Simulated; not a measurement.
# Mn3AlN: magnetic states

One table from this session's results is given with a row withheld; the runs are named, their logs left out.

Method: DFT PBE, scalar-relativistic, plane waves, PAW.

**Starting point**

It takes space group Pm-3m (No. 221, cubic). The conventional cell has a = 3.770 Å, b = 3.770 Å, c = 3.770 Å, α = 90.00°, β = 90.00°, γ = 90.00°. Around Mn (site symmetry 4/mmm) lie 2 N at 1.88 Å. Al (site symmetry m-3m) has 12 Mn at 2.67 Å as nearest neighbours. Around N (site symmetry m-3m) lie 6 Mn at 1.88 Å.

Coordinates:

```
Mn Al N
1.0
     3.76964    0.00000    0.00000
     0.00000    3.76964    0.00000
     0.00000    0.00000    3.76964
Mn Al N
3 1 1
Cartesian
  1.8848 0.0000 0.0000
  0.0000 1.8848 0.0000
  0.0000 0.0000 1.8848
  1.8848 1.8848 1.8848
  0.0000 0.0000 0.0000
```

Source of the structure: the Materials Project (structure only). It is taken as it stands there.

Set-up of the first run:

input.yaml reads:

```yaml
crystal:
  lattice:
    - [3.76964, 0.0, 0.0]
    - [0.0, 3.76964, 0.0]
    - [0.0, 0.0, 3.76964]
  atoms:
    - { symbol: Mn, position: [0.5, 0.0, 0.0], spin: 4.0 }
    - { symbol: Mn, position: [0.0, 0.5, 0.0], spin: 4.0 }
    - { symbol: Mn, position: [0.0, 0.0, 0.5], spin: 4.0 }
    - { symbol: Al, position: [0.5, 0.5, 0.5] }
    - { symbol: "N", position: [0.0, 0.0, 0.0] }
basis:
  ecutwfc: 420
kpoints:
  mp_grid: { grid: [6, 6, 6] }
hamiltonian:
  xc: pbe
scf:
  occupations: { method: gaussian, width: 0.1 }
output:
  forces: true
  stress: true
  eigenvalues: true
  populations: true
magnetization:
  spin_polarized: true
```

Command:

```
$ dft run input.yaml --threads 1 --pin off --max-ram 2560MiB --backend cpu --events-out ev --progress --plain --runs-dir out
```

Steps of the session up to this table: Quick check of gap, pressure and forces; Base run on a denser mesh; Start: no spin polarisation; Start: ferromagnetic; Start: large parallel starting moments; Magnetic start: ferrimagnetic in the cell, signs ++-; Start: antiferromagnetic, doubled cell, propagation vector (0, 0, 1/2); Start: antiferromagnetic, doubled cell, propagation vector (0, 1/2, 1/2); Start: antiferromagnetic, doubled cell, propagation vector (1/2, 1/2, 1/2); Magnetic start: small parallel starting moments.

One of the session's tables, all rows but one given; the rest of the session is left out.

It belongs to the step «Which state is lowest». 

| start | energy above the lowest (meV/atom) |
| --- | --- |
| ferromagnetic | 0.00 |
| large parallel starting moments | 0.00 |
| small parallel starting moments | 0.00 |
| antiferromagnetic, doubled cell, propagation vector (1/2, 1/2, 1/2) | 2.13 |
| antiferromagnetic, doubled cell, propagation vector (0, 0, 1/2) | 13.7 |
| antiferromagnetic, doubled cell, propagation vector (0, 1/2, 1/2) | 17.9 |
| ferrimagnetic in the cell, signs ++- | ? |
| no spin | 72.7 |

**Question.** Estimate the row for ferrimagnetic in the cell, signs ++-.

**Answer.** energy above the lowest (meV/atom): 18.4. In the column «energy above the lowest (meV/atom)» it lies between antiferromagnetic, doubled cell, propagation vector (0, 1/2, 1/2) (17.9) and no spin (72.7).

To keep in mind: Only these starts were tried, so a lower state is not ruled out.

Time and hardware: 10 of the runs behind this (PBE single point; inputs of 5 to 10 atoms) took 4.5 s to 3.2 min of wall time each (median 20 s), on one thread of Arm Neoverse V2. The hosts were shared, and the program was a development build.
